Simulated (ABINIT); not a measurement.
Runs of ABINIT 10.8.3 (patched build) on Te. The structure is monoclinic, space group C2/m (No. 12). The conventional cell has a = 7.641 Å, b = 4.296 Å, c = 5.977 Å, α = 90.00°, β = 90.90°, γ = 90.00°. Around Te (site symmetry 2/m) lie 6 Te at 3.09 to 3.31 Å. Around Te (site symmetry m) lie 6 Te at 3.03 to 3.47 Å. This isn't the form of Te at room conditions, which is trigonal, of chains.

```csv
task,level,potentials or basis,cell,k mesh,cutoff (eV),fine-grid cutoff,cutoff smearing ecutsm (Ha),stop of the response cycle (tolvrs),acoustic sum rule (asr),cell freedom (optcell),gap on the mesh (eV),pressure (GPa),largest force (eV/Å)
single point,LDA,JTH PAW LDA v2.0,cell relaxed,5 × 5 × 4,408,816.342 eV,-,-,-,-,none,0.0,-
single point,LDA,PseudoDojo NC SR LDA v0.4.1 standard,as given,5 × 5 × 4,952,-,-,-,-,-,none,-2.9,0.01
positron lifetime,LDA,JTH PAW LDA v2.0,as given,5 × 5 × 4,299,598.65 eV,-,-,-,-,none,-2.9,0.02
phonons,LDA,JTH PAW LDA v2.0,cell relaxed at zero pressure by an earlier run,6 × 6 × 4,408,816.342 eV,0.5,1e-09,2,-,none,0.2,-
single point,PBEsol,PseudoDojo NC SR PBEsol v0.4.1 standard,as given,5 × 5 × 4,925,-,-,-,-,-,none,(b),(a)
relaxation of cell and atoms,LDA,JTH PAW LDA v2.0,relaxed,5 × 5 × 4,408,816.342 eV,0.5,-,-,2,none,0.0,-
```

Alike in all rows: no spin polarisation; smearing fermi-dirac 0.05 eV.

Problem. Estimate the missing entries.

Solution. (a) 0.03; (b) -2.4.

Caveats: the PAW basis is incomplete for the positron (some runs); the mesh is coarse for a metal's response (some runs); the cutoff is short for stress, so the pressure is rough (some runs).

A k mesh can miss the band edges, and the runs leave out spin-orbit coupling on Te.

A gap of «none» marks a metal or a gap under the smearing width.

The runs don't all hold the same shells in valence.

Time and hardware: 6 timed runs behind this took 16 s to 12 min of wall time each (median 2.2 min), on 1 to 4 threads or MPI ranks of various AMD EPYC and Arm Neoverse processors. For example: PBEsol single point (3 atoms), 54 s on 4 MPI ranks; LDA single point (2 runs, 3 atoms), 17 s to 3.4 min each on one thread; LDA phonon run, 6 min on one thread; LDA cell relaxation (3 atoms), 12 min on one thread. Launch command of the longest: `abinit run.abi > log 2>&1`. The times give a sense of scale, and aren't a controlled comparison. The hosts were shared with other jobs.
